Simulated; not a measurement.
Runs of the program on PtS2. Symmetry: P-3m1, No. 164, trigonal system. The conventional cell has a = 3.543 Å, b = 3.543 Å, c = 5.039 Å, α = 90.00°, β = 90.00°, γ = 120.00°. Around Pt (site symmetry -3m) lie 6 S at 2.34 Å. S (site symmetry 3m) has 3 Pt at 2.34 Å as nearest neighbours.

```csv
task,level,cell,smearing,points for each segment of the path,gap on the mesh (eV),pressure (GPa),relaxed volume (Å³/atom),largest force (eV/Å)
relaxation of cell and atoms,RPBE+D3(BJ),relaxed,fermi-dirac 0.05 eV,-,none,0.0,14.15,-
band structure,LDA,as given,fermi-dirac 0.05 eV,14,0.90,3.6,-,(c)
relaxation of cell and atoms,revPBE+D3(BJ),relaxed,fermi-dirac 0.05 eV,-,none,0.0,16.42,-
relaxation of cell and atoms,RPBE+D4,relaxed,fermi-dirac 0.05 eV,-,none,0.0,16.34,-
relaxation of cell and atoms,revPBE+D4,relaxed,fermi-dirac 0.05 eV,-,none,0.0,(a),-
Born charges and dielectric tensor,PBEsol,as given,fixed,-,0.95,-,-,-
single point,PBEsol,as given,gaussian 0.02 eV,-,0.95,(b),-,0.95
```

Alike in all rows: potentials or basis built-in PAW; no spin polarisation; k mesh 9 × 9 × 5; cutoff (eV) 420.

Problem. Fill in the values left out.

Solution. (a) 16.55; (b) 6.4; (c) 0.80.

Caveats: the PAW data sets come from PBE, with cores solved anew for the run's functional, which leaves a small shift of forces and pressure; the plane-wave basis is chosen anew once the cell has moved, so the energies of steps on either side of that aren't comparable (some runs); pairwise dispersion overbinds metals, which lowers pressure and volume (some runs); spin-orbit coupling is left out, which moves the levels of the heavy elements (some runs); odd divisions of the mesh miss points on the zone boundary, where band edges often lie, so the gap on the mesh can be too wide (some runs); the volume moved by over 15 % (some runs); the volume moved by -23 % from the deposited cell, more than functionals usually miss (some runs).

A k mesh can miss the band edges, and the runs leave out spin-orbit coupling on Pt.

A gap of «none» marks a metal or a gap under the smearing width.

Timing: 7 timed runs behind this (inputs of 3 atoms) took 2.8 s to 2.2 min of wall time each (median 25 s), on one thread of Intel Xeon at 2.3 GHz. Among them: PBEsol single point, 2.8 s; LDA band structure, 6.2 s; revPBE+D3(BJ) cell relaxation, 24 s; revPBE+D4 cell relaxation, 25 s; RPBE+D4 cell relaxation, 29 s; RPBE+D3(BJ) cell relaxation, 32 s. Launch command: `dft run input.yaml --threads 1 --pin off --max-ram 3584MiB --backend cpu --events-out ev --progress --plain --runs-dir out`. Each time covers all that its run computed. The hosts were shared, so the times are rough. The program was a development build.
